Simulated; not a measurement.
## CsCl: frozen-core PAW against all-electron methods

```xyz
2
Lattice="4.1230 0.0000 0.0000 0.0000 4.1230 0.0000 0.0000 0.0000 4.1230" Properties=species:S:1:pos:R:3 pbc="T T T"
Cs    0.1200    0.0000    0.0000
Cl    2.0615    2.0615    2.0615
```

Atoms are numbered in the order listed.

The cell is COD entry 9008789, as deposited and not checked against the literature; nothing was relaxed. The listed cell was then made from it by scaling, straining or moving an atom.

No spin–orbit coupling, which matters for the heavy atoms here.

Levels of theory: DFT, PBE, PAW with the program's default frozen-core files, scalar-relativistic; DFT, PBE, all-electron PAW with datasets made for the crystal, scalar-relativistic; DFT, PBE, all-electron LAPW, scalar-relativistic.

For PAW: a Γ-centred 6×6×6 k mesh, Fermi–Dirac smearing of 0.03 eV, cutoff 420 eV, no spin polarisation. The crystal-made all-electron datasets (AE datasets) take a cutoff of 200 eV at this cell. LAPW targets a basis error of 1 meV/atom. The runs share mesh, smearing and spin set-up. Plane-wave (PAW) pressures include the program's estimate of the Pulay term.

Stress and pressure are positive in compression.

The change that made this cell: atom 1 (Cs) moved by (0.1200, 0.0000, 0.0000) Å.

No spin–orbit coupling: at heavy atoms the gradients can be off by tens of per cent for that reason.

```tsv
quantity	PAW	AE datasets	LAPW
pressure (GPa)	1.08	1.08	1.08
force on Cs1, x (eV/Å)	-0.102	-0.102	-0.102
force on Cl2, x (eV/Å)	0.102	0.102	0.102
band gap (eV)	5.273	5.273	5.273
largest principal field gradient Vzz at Cs1 (10²¹ V/m²)	0.23	0.23	–
```

PAW's pressure differs from the LAPW value by about 0.01 GPa or less.

Time and hardware: 3 timed runs behind this (inputs of 2 atoms) took 7.1 to 11 s of wall time each, on one thread of Arm Neoverse V1. Launch command: `dft run input.yaml --threads 1 --pin off --max-ram 2048MiB --backend cpu --events-out ev --progress --plain --runs-dir out`. The hosts were shared, and the program was a development build.
